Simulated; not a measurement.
# TaWC2 (C2/m): notebook

Runs on TaWC2. Level: PBE. Tasks: single point.

Everything below comes from runs of the program. Logs are shortened: lines on timing, memory, paths and dates and some standing lists are left out, and cuts for length are marked.

**1. The cell of the first run**

Symmetry: C2/m, No. 12, monoclinic system. The conventional cell has a = 5.445 Å, b = 3.081 Å, c = 5.415 Å, α = 90.00°, β = 109.58°, γ = 90.00°. W (site symmetry 2/m) has 6 C at 2.19 to 2.21 Å as nearest neighbours. Ta (site symmetry 2/m) has 6 C at 2.20 to 2.23 Å as nearest neighbours. C (site symmetry m) is surrounded by 3 W at 2.19 to 2.21 Å and 3 Ta at 2.20 to 2.23 Å.

The cell comes from a database or a generator and needn't be the stable form of this composition.

**2. Single point, PBE (strained by -2 %)**

Contents of input.yaml:

```yaml
crystal:
  lattice:
    - [1.5404180432, 0.9075109917, 5.1016196719]
    - [-1.5404180432, 0.9075109917, 5.1016196719]
    - [0.0, -1.8150219835, 5.1016196719]
  atoms:
    - { symbol: W, position: [0.0, 0.0, 0.0] }
    - { symbol: Ta, position: [0.5, 0.5, 0.5] }
    - { symbol: C, position: [0.250933, 0.250933, 0.250933] }
    - { symbol: C, position: [0.749067, 0.749067, 0.749067] }
hamiltonian:
  xc: pbe
  pseudopotentials: { kind: paw }
kpoints:
  mp_grid: { grid: [7, 7, 7] }
scf:
  occupations: { method: fermi_dirac, width: 0.05 }
output:
  forces: true
  stress: true
  eigenvalues: true
  write_density: true
  write_potential: true
  elf: true
  volumetric_format: npy
```

Potentials or basis: built-in PAW.

Started as:

```
dft run input.yaml --threads 2 --pin off --max-ram 5632MiB --backend cpu --events-out ev --progress --plain --runs-dir out
```

The program printed:

```text
Warning: RAYON_NUM_THREADS=2 ignored (pool sized by the plan → 2); use --threads N
basis.fft_grid_basis auto: the FFT boxes are laid along the combinations [[1, -1, 0], [0, 1, 0], [0, -1, 1]] of the cell's own vectors, 3.081, 5.406 and 3.128 Å long. The dense box has 24×40×24 points. Along the cell's own vectors, as sized, it would have 40×40×40, 2.78 times as many. Of the 4 symmetry operations that the crystal satisfies within crystal.symmetry.tolerance (time reversal apart; of a slab, those that keep its plane) the dense box along the cell's own vectors carries 4, and the one as laid loses 2 of those. basis.fft_grid_basis: typed keeps the cell's own vectors: state it where this run's energies or levels are differenced outside the engine with another run's, or held beside a run that keeps those vectors. Those combinations have planes normal to reciprocal vector 3, as the cell's own vectors have. Each planar average written beside output.write_density, output.write_potential has a row for each plane of the box: 24. The volumetric files lie along those combinations, not along the cell's own vectors: a cube or XSF file states them, and fields.json those of NumPy files.
Engine: dft, x86_64-unknown-linux-gnu
Pseudopotentials: kind: paw
Pseudopotential: W, paw, valence charge 14, recommended cutoff 420 eV (normal), W.paw
Pseudopotential: Ta, paw, valence charge 13, recommended cutoff 420 eV (normal), Ta.paw
Pseudopotential: C, paw, valence charge 4, recommended cutoff 420 eV (normal), C.paw
Functional definition: PBE
  parameter kappa = 0.804
  parameter beta = 0.06672455060314922
  exchange = pbe_x(kappa = kappa, mu = beta*pi^2/3)
  correlation = pbe_c(beta = beta)
Crystal: 4 atoms, lattice volume = 42.791 Å³
Basis set: ecut = 420 eV, 825 PW (Γ), FFT grids on a1−a2, a2, −a2+a3, exchange–correlation on 48×80×48 points (8 copies of the dense FFT grid, shifted against one another)
Bands: 22, of which v1, the nominal top of the filled ones, is band 18 counted from 1 (17 counted from 0)
Symmetry: 4 space group operations
Space group: C2/m (ITA 12), of the structure as read, at distance tolerance 3.5e-5 Å
k-points: 100 of 343
Non-local potential: W, projectors of the file, l = 0: 3, l = 1: 2, l = 2: 2, l = 3: 1
Non-local potential: Ta, projectors of the file, l = 0: 3, l = 1: 2, l = 2: 2, l = 3: 1
Non-local potential: C, projectors of the file, l = 0: 2, l = 1: 2, l = 2: 1
PAW form: soft (Blöchl's): semilocal exchange-correlation on the pseudo side does not see the compensation charge
PAW one-centre angular grid: W, 590 points (default); XC on 64 Gauss nodes
PAW one-centre angular grid: Ta, 590 points (default); XC on 64 Gauss nodes
PAW one-centre angular grid: C, 110 points (default); XC on 64 Gauss nodes
Initial density: superposition of atomic densities (neutral atoms: chi_scale 0, normalization atom), corrected by the library's trained network
Initial wavefunctions: pseudopotential atomic-orbital guess
Functional: x = pbe(κ = 0.804, μ = 0.2195149727645171), c = pbe(β = 0.06672455060314922)
SCF iter   1: F=—  HF=-20819.578834 eV  |F-HF|=—  |Δ(HF+E_count)|=         —  Δρ=5.90e-3  dr2=1.56e-2  ethr=1.77e-3  ⟨swp⟩=5.7  Hψ=10176  notcnv=0
preconditioner: auto → Kerker (q_TF=auto, 2.638 Å⁻¹)  [metal: Δε(μ)=0.021 eV  Ē_g=8.363 eV  σ=0.050 eV  W_gap=0.10  n_scr=16 (ndim 8)  ℏωp=24.7 eV  f_vac=0.000  D(μ)=1.79/eV (n_scr^D=16)]
SCF iter   2: F=—  HF=-20819.576088 eV  |F-HF|=—  |Δ(HF+E_count)|=   2.75e-3  Δρ=2.37e-3  dr2=1.55e-3  ethr=4.47e-5  ⟨swp⟩=1.2  Hψ=3038  notcnv=0
SCF iter   3: F=—  HF=-20819.576060 eV  |F-HF|=—  |Δ(HF+E_count)|=   2.78e-5  Δρ=8.51e-4  dr2=1.59e-4  ethr=4.42e-6  ⟨swp⟩=2.1  Hψ=2822  notcnv=0
SCF iter   4: F=—  HF=-20819.576092 eV  |F-HF|=—  |Δ(HF+E_count)|=   3.18e-5  Δρ=8.76e-5  dr2=2.31e-6  ethr=4.55e-7  ⟨swp⟩=2.3  Hψ=3187  notcnv=0
SCF iter   5: F=—  HF=-20819.576088 eV  |F-HF|=—  |Δ(HF+E_count)|=   3.42e-6  Δρ=2.75e-5  dr2=4.32e-7  ethr=6.60e-9  ⟨swp⟩=2.0  Hψ=3169  notcnv=0
SCF iter   6: F=-20819.576088 eV  HF=-20819.576088 eV  |F-HF|=1.12e-8  |Δ(HF+E_count)|=   1.53e-8  Δρ=6.89e-6  dr2=2.12e-8  ethr=2.86e-10  ⟨swp⟩=9.7  Hψ=14866  notcnv=0
SCF 1 converged in 6 iterations: F = -20819.576088 eV  dr2 = 2.12e-8
SCF converged after 6 iterations
Free energy (F): -20819.576088 eV
Harris-Foulkes:  -20819.576088 eV  (|F-HF|=1.12e-8)
Internal energy: -20819.561573 eV  (E = F + TS)
E sigma→0 (E₀):  -20819.568830 eV
Entropy (-TS):   -0.014515 eV (-3.629 meV/atom)
Fermi energy:    21.163840 eV
--- Per-component energies (eV) ---
  E_band       = -120.654125
  E_kinetic    = 999.956866
  E_local      = -1208.532857  (includes V_loc(G=0)·N_el)
  E_nonlocal   = 67.442257
  E_hartree    = 419.027598
  E_xc         = -584.630277
  E_vxc        = -566.175192  (∫ρ·V_xc dr)
  E_paw        = -17157.381773  (= ΣΔE_a)
  E_vpaw       = -251.399037  (= ΣTr[D̂ρ^β])
  E_aug_tail   = 0.000140  (compensation charges beyond the density's cutoff)
  E_ewald      = -3355.443526
  E_smearing   = -0.014515  (= −TS)
  E_closure    = 0.000000  (closes the sum)
  Σ components = -20819.576088   (vs F -20819.576088, Δ=0.00e0)
--- Forces (eV/Å), atoms counted from 1 ---
  atom   1  W      0.00000000     0.00000000     0.00000000
  atom   2  Ta     0.00000000     0.00000000     0.00000000
  atom   3  C      0.00000000    -0.01321748     0.02902224
  atom   4  C      0.00000000     0.01321748    -0.02902224
  max |Σ_I F_I| component: 1.73e-18 eV/Å
--- Stress (GPa, compression-positive) ---
       10.511513       0.000000       0.000000
        0.000000       2.453020       1.225671
        0.000000       1.225671       0.982221
  P = ⅓ Tr σ = 4.6489 GPa (46.489 kbar)
--- Band table (eV; the first three rows and the last of 100) ---
  k-point 0: bands = ["-54.1007", "-47.7942", "-18.4356", "-18.2087", "-18.1910", "-14.4883", "-14.0965", "-14.0754", "5.7240", "10.2867", "11.7746", "14.9003", "15.0977", "18.8355", "18.9521", "19.1091", "20.2504", "20.3104", "20.4002", "20.8553", "20.9965", "23.0002"]
  k-point 1: bands = ["-54.0966", "-47.7878", "-18.4185", "-18.2884", "-18.2085", "-14.4750", "-14.2124", "-14.1000", "6.2247", "9.8447", "12.3674", "15.1846", "15.3689", "17.1568", "17.8523", "18.3222", "19.0439", "20.5918", "21.2213", "22.3381", "22.4002", "23.0925"]
  k-point 2: bands = ["-54.0873", "-47.7734", "-18.4646", "-18.3791", "-18.2474", "-14.4659", "-14.4434", "-14.1548", "7.4595", "9.2451", "13.4903", "14.7624", "15.4177", "15.9389", "16.5012", "17.3535", "19.2274", "21.4197", "21.6431", "22.6543", "22.9365", "24.2779"]
  k-point 99: bands = ["-54.0961", "-47.7872", "-18.4015", "-18.2818", "-18.2241", "-14.5029", "-14.2012", "-14.1195", "7.4810", "7.8712", "14.6376", "14.7892", "15.8082", "16.3345", "16.4946", "17.2027", "19.2262", "20.2202", "21.9635", "22.1358", "22.6832", "23.0167"]
```

rho_z.tsv:

```text
# z_ang	rho[e/angstrom^3]
# format = dft-planar-average/11
# lattice	1.540418043	0.907510992	5.101619672
# lattice	-1.540418043	0.907510992	5.101619672
# lattice	0.000000000	-1.815021984	5.101619672
# sites	4
# site	74	0.000000000	0.000000000	0.000000000
# site	73	0.000000000	-0.000000000	7.652429508
# site	6	0.000000000	-0.000000000	3.840494187
# site	6	0.000000000	-0.000000000	11.464364828
0.000000	9.114008e-1
0.225620	9.082654e-1
0.451239	8.928667e-1
0.676859	8.560226e-1
0.902479	8.015764e-1
1.128098	7.501651e-1
[... 16 lines left out ...]
4.963632	8.928667e-1
5.189251	9.082654e-1
```

v_z.tsv:

```text
# z_ang	v_es[eV]	v_tot[eV]
# format = dft-planar-average/11
# xc	pbe
# density_cutoff_ev	1680
# datasets	W=:simpson_from_first_knot:soft	Ta=:simpson_from_first_knot:soft	C=:simpson_from_first_knot:soft
# lattice	1.540418043	0.907510992	5.101619672
# lattice	-1.540418043	0.907510992	5.101619672
# lattice	0.000000000	-1.815021984	5.101619672
# sites	4
# site	74	0.000000000	0.000000000	0.000000000
# site	73	0.000000000	-0.000000000	7.652429508
# site	6	0.000000000	-0.000000000	3.840494187
# site	6	0.000000000	-0.000000000	11.464364828
0.000000	8.785702e0	-5.242894e0
0.225620	8.618317e0	-5.373592e0
0.451239	8.204760e0	-5.670352e0
0.676859	7.683841e0	-6.017912e0
0.902479	7.204605e0	-6.327438e0
1.128098	6.923330e0	-6.482510e0
[... 16 lines left out ...]
4.963632	8.204760e0	-5.670352e0
5.189251	8.618317e0	-5.373592e0
```

It took 1.9 s on 2 threads of Intel Xeon 6975P-C (Granite Rapids), shared host; peak memory 0.45 GiB.

What came out:

```
Free energy            : -20819.5761 eV
Pressure               : 4.6 GPa
Largest force          : 0.032 eV/Å
Band gap on the k mesh : none (metal or under the smearing width)
```

Forces on the atoms (eV/Å):
```
W    0.000  0.000  0.000
Ta   0.000  0.000  0.000
C    0.000 -0.013  0.029
C    0.000  0.013 -0.029
```

Stress tensor (GPa, compression positive):
```
10.51  0.00  0.00
 0.00  2.45  1.23
 0.00  1.23  0.98
```

Levels at points of the mesh, in eV from the Fermi level:
```
           k point  band 14  band 15  band 16  band 17  band 18  band 19  band 20  band 21
(0.00, 0.00, 0.00)    -2.33    -2.21    -2.05    -0.91    -0.85    -0.76    -0.31    -0.17
```

Caveat: the pressure holds a Pulay correction of +0.3 GPa for the finite cutoff.

**3. Single point, PBE (strained by -1 %)**

Changes to input.yaml since step 2:

```diff
@@ -2,4 +2,4 @@
   lattice:
-    - [1.5404180432, 0.9075109917, 5.1016196719]
-    - [-1.5404180432, 0.9075109917, 5.1016196719]
+    - [1.5561365946, 0.9075109917, 5.1016196719]
+    - [-1.5561365946, 0.9075109917, 5.1016196719]
     - [0.0, -1.8150219835, 5.1016196719]
```

Potentials or basis: built-in PAW.

Started as:

```
dft run input.yaml --threads 2 --pin off --max-ram 5632MiB --backend cpu --events-out ev --progress --plain --runs-dir out
```

The program printed:

```text
Warning: RAYON_NUM_THREADS=2 ignored (pool sized by the plan → 2); use --threads N
basis.fft_grid_basis auto: the FFT boxes are laid along the combinations [[1, -1, 0], [0, 1, 0], [0, -1, 1]] of the cell's own vectors, 3.112, 5.410 and 3.136 Å long. The dense box has 24×40×24 points. Along the cell's own vectors, as sized, it would have 40×40×40, 2.78 times as many. Of the 4 symmetry operations that the crystal satisfies within crystal.symmetry.tolerance (time reversal apart; of a slab, those that keep its plane) the dense box along the cell's own vectors carries 4, and the one as laid loses 2 of those. basis.fft_grid_basis: typed keeps the cell's own vectors: state it where this run's energies or levels are differenced outside the engine with another run's, or held beside a run that keeps those vectors. Those combinations have planes normal to reciprocal vector 3, as the cell's own vectors have. Each planar average written beside output.write_density, output.write_potential has a row for each plane of the box: 24. The volumetric files lie along those combinations, not along the cell's own vectors: a cube or XSF file states them, and fields.json those of NumPy files.
[... 10 set-up lines as earlier in the session ...]
Crystal: 4 atoms, lattice volume = 43.227 Å³
Basis set: ecut = 420 eV, 829 PW (Γ), FFT grids on a1−a2, a2, −a2+a3, exchange–correlation on 48×80×48 points (8 copies of the dense FFT grid, shifted against one another)
Bands: 22, of which v1, the nominal top of the filled ones, is band 18 counted from 1 (17 counted from 0)
[... 2 set-up lines as earlier in the session ...]
k-points: 100 of 343
[... 10 set-up lines as earlier in the session ...]
SCF iter   1: F=—  HF=-20819.598936 eV  |F-HF|=—  |Δ(HF+E_count)|=         —  Δρ=5.95e-3  dr2=1.65e-2  ethr=1.77e-3  ⟨swp⟩=5.8  Hψ=10166  notcnv=0
preconditioner: auto → Kerker (q_TF=auto, 2.634 Å⁻¹)  [metal: Δε(μ)=0.022 eV  Ē_g=8.293 eV  σ=0.050 eV  W_gap=0.11  n_scr=16 (ndim 8)  ℏωp=24.6 eV  f_vac=0.000  D(μ)=1.76/eV (n_scr^D=16)]
SCF iter   2: F=—  HF=-20819.595981 eV  |F-HF|=—  |Δ(HF+E_count)|=   2.95e-3  Δρ=2.35e-3  dr2=1.57e-3  ethr=4.71e-5  ⟨swp⟩=1.2  Hψ=3035  notcnv=0
SCF iter   3: F=—  HF=-20819.595938 eV  |F-HF|=—  |Δ(HF+E_count)|=   4.36e-5  Δρ=8.55e-4  dr2=1.66e-4  ethr=4.48e-6  ⟨swp⟩=2.1  Hψ=2806  notcnv=0
SCF iter   4: F=—  HF=-20819.595971 eV  |F-HF|=—  |Δ(HF+E_count)|=   3.30e-5  Δρ=9.07e-5  dr2=2.57e-6  ethr=4.73e-7  ⟨swp⟩=2.2  Hψ=3091  notcnv=0
SCF iter   5: F=—  HF=-20819.595967 eV  |F-HF|=—  |Δ(HF+E_count)|=   3.70e-6  Δρ=2.87e-5  dr2=4.82e-7  ethr=7.33e-9  ⟨swp⟩=2.0  Hψ=3150  notcnv=0
SCF iter   6: F=-20819.595967 eV  HF=-20819.595967 eV  |F-HF|=1.32e-8  |Δ(HF+E_count)|=   1.60e-8  Δρ=7.39e-6  dr2=2.47e-8  ethr=2.86e-10  ⟨swp⟩=9.8  Hψ=14904  notcnv=0
SCF 1 converged in 6 iterations: F = -20819.595967 eV  dr2 = 2.47e-8
SCF converged after 6 iterations
Free energy (F): -20819.595967 eV
Harris-Foulkes:  -20819.595967 eV  (|F-HF|=1.32e-8)
Internal energy: -20819.581381 eV  (E = F + TS)
E sigma→0 (E₀):  -20819.588674 eV
Entropy (-TS):   -0.014586 eV (-3.646 meV/atom)
Fermi energy:    20.928803 eV
--- Per-component energies (eV) ---
  E_band       = -128.235699
  E_kinetic    = 998.256036
  E_local      = -1222.074936  (includes V_loc(G=0)·N_el)
  E_nonlocal   = 67.204212
  E_hartree    = 422.517370
  E_xc         = -584.092712
  E_vxc        = -565.467329  (∫ρ·V_xc dr)
  E_paw        = -17157.203580  (= ΣΔE_a)
  E_vpaw       = -251.187332  (= ΣTr[D̂ρ^β])
  E_aug_tail   = 0.000163  (compensation charges beyond the density's cutoff)
  E_ewald      = -3344.187933
  E_smearing   = -0.014586  (= −TS)
  E_closure    = -0.000000  (closes the sum)
  Σ components = -20819.595967   (vs F -20819.595967, Δ=0.00e0)
--- Forces (eV/Å), atoms counted from 1 ---
  atom   1  W      0.00000000     0.00000000     0.00000000
  atom   2  Ta     0.00000000     0.00000000     0.00000000
  atom   3  C      0.00000000    -0.00556791     0.03025219
  atom   4  C     -0.00000000     0.00556791    -0.03025219
  max |Σ_I F_I| component: 3.47e-18 eV/Å
--- Stress (GPa, compression-positive) ---
        4.129232      -0.000000      -0.000000
       -0.000000       0.309695       0.554571
       -0.000000       0.554571      -1.573975
  P = ⅓ Tr σ = 0.9550 GPa (9.550 kbar)
--- Band table (eV; the first three rows and the last of 100) ---
  k-point 0: bands = ["-54.3427", "-48.0585", "-18.6644", "-18.4487", "-18.4408", "-14.7392", "-14.3582", "-14.3484", "5.5693", "10.0856", "11.6261", "14.7481", "14.8435", "18.6760", "18.7958", "18.8080", "20.0535", "20.1121", "20.1254", "20.6566", "20.7243", "22.8055"]
  k-point 1: bands = ["-54.3387", "-48.0524", "-18.6479", "-18.5256", "-18.4581", "-14.7262", "-14.4700", "-14.3729", "6.0685", "9.6471", "12.2173", "15.0341", "15.1150", "16.9846", "17.6844", "18.0307", "18.8615", "20.3162", "21.0279", "22.0581", "22.2100", "22.8027"]
  k-point 2: bands = ["-54.3297", "-48.0385", "-18.6954", "-18.6102", "-18.4969", "-14.7150", "-14.6952", "-14.4275", "7.3010", "9.0560", "13.3368", "14.5921", "15.2622", "15.6841", "16.3277", "17.0694", "19.0266", "21.2447", "21.3680", "22.4386", "22.6362", "23.9503"]
  k-point 99: bands = ["-54.3384", "-48.0521", "-18.6324", "-18.5233", "-18.4653", "-14.7536", "-14.4637", "-14.3821", "7.3034", "7.6955", "14.4597", "14.6126", "15.6258", "16.1187", "16.3203", "17.0099", "18.9885", "20.0108", "21.7156", "21.8598", "22.4232", "22.7484"]
```

v_z.tsv:

```text
# z_ang	v_es[eV]	v_tot[eV]
# format = dft-planar-average/11
# xc	pbe
# density_cutoff_ev	1680
# datasets	W=:simpson_from_first_knot:soft	Ta=:simpson_from_first_knot:soft	C=:simpson_from_first_knot:soft
# lattice	1.556136595	0.907510992	5.101619672
# lattice	-1.556136595	0.907510992	5.101619672
# lattice	0.000000000	-1.815021984	5.101619672
# sites	4
# site	74	0.000000000	0.000000000	0.000000000
# site	73	0.000000000	-0.000000000	7.652429508
# site	6	0.000000000	-0.000000000	3.840494187
# site	6	0.000000000	-0.000000000	11.464364828
0.000000	8.702756e0	-5.268857e0
0.225620	8.536657e0	-5.398263e0
0.451239	8.126132e0	-5.692326e0
0.676859	7.608795e0	-6.037054e0
0.902479	7.132506e0	-6.344264e0
1.128098	6.852364e0	-6.498581e0
[... 16 lines left out ...]
4.963632	8.126132e0	-5.692326e0
5.189251	8.536657e0	-5.398263e0
```

Run time: 1.9 s. Hardware: 2 threads of Intel Xeon 6975P-C (Granite Rapids), shared host; peak memory 0.45 GiB.

What came out:

```yaml
Free_energy: -20819.5960 eV
Pressure: 1.0 GPa
Largest_force: 0.031 eV/Å
Band_gap_on_the_k_mesh: none (metal or under the smearing width)
```

Forces in eV/Å, atoms in the order of the input:
```
W    0.000  0.000  0.000
Ta   0.000  0.000  0.000
C    0.000 -0.006  0.030
C    0.000  0.006 -0.030
```

Levels at points of the mesh, in eV from the Fermi level:
```
           k point  band 13  band 14  band 15  band 16  band 17  band 18  band 19  band 20  band 21  band 22
(0.00, 0.00, 0.00)    -6.09    -2.25    -2.13    -2.12    -0.88    -0.82    -0.80    -0.27    -0.20     1.88
```

Caveat: the pressure holds a Pulay correction of +0.3 GPa for the finite cutoff. The run has no spin-orbit coupling, so splittings on Ta, W are missing.

(Part 1 of 2 ends here.)
